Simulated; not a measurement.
Notes on NaMgAs

```
Mg Na As
1.0
     4.47043    0.00000    0.00000
     0.00000    4.47043    0.00000
     0.00000    0.00000    7.21617
Mg Na As
2 2 2
Direct
  0.00000 0.00000 0.00000
  0.50000 0.50000 0.00000
  0.50000 0.00000 0.65390
  0.00000 0.50000 0.34610
  0.50000 0.00000 0.22340
  0.00000 0.50000 0.77660
```

Method: LDA, spin-orbit coupling; PAW, plane waves to 420 eV, 6×6×4 Γ-centred mesh, fermi-dirac occupations (width 0.1 eV), atoms fixed.

The state carries no moments; the state need not be the lowest.

Question: What does the stress say?

Answer: The pressure is -3.8 GPa (compression positive), so with the atoms held at these fractions the cell would first shrink.

Question: What is the character of the valence top and the conduction bottom?

Answer: Within 0.7 eV of the edges, the states project mainly on As p (95 %) below the gap and on Na s (59 %) and As s (14 %) above it.

Question: Which atom feels the largest force, and which way?

Answer: The largest is on As5 (and as large on other atoms): 0.54 eV/Å, components (0.00, 0.00, -0.54). It makes 54° with the line to a nearest neighbour, Mg1 at 2.76 Å.

Question: What is the band gap?

Answer: The gap is 0.64 eV, direct at the points sampled. A semilocal functional usually gives too small a gap.

Question: Is it stable against the elements?

Answer: -0.61 eV an atom against the elements' usual phases (free molecules for gases, crystals otherwise, with no correction for O₂ or N₂), so it is bound against them; other compounds may still compete. Relaxing would lower it.

Origin: a database entry at a rescaled volume.

The run behind this (6 atoms in its input) needed 2.3 min of wall time on 2 threads (processor not recorded). The program was a development build.
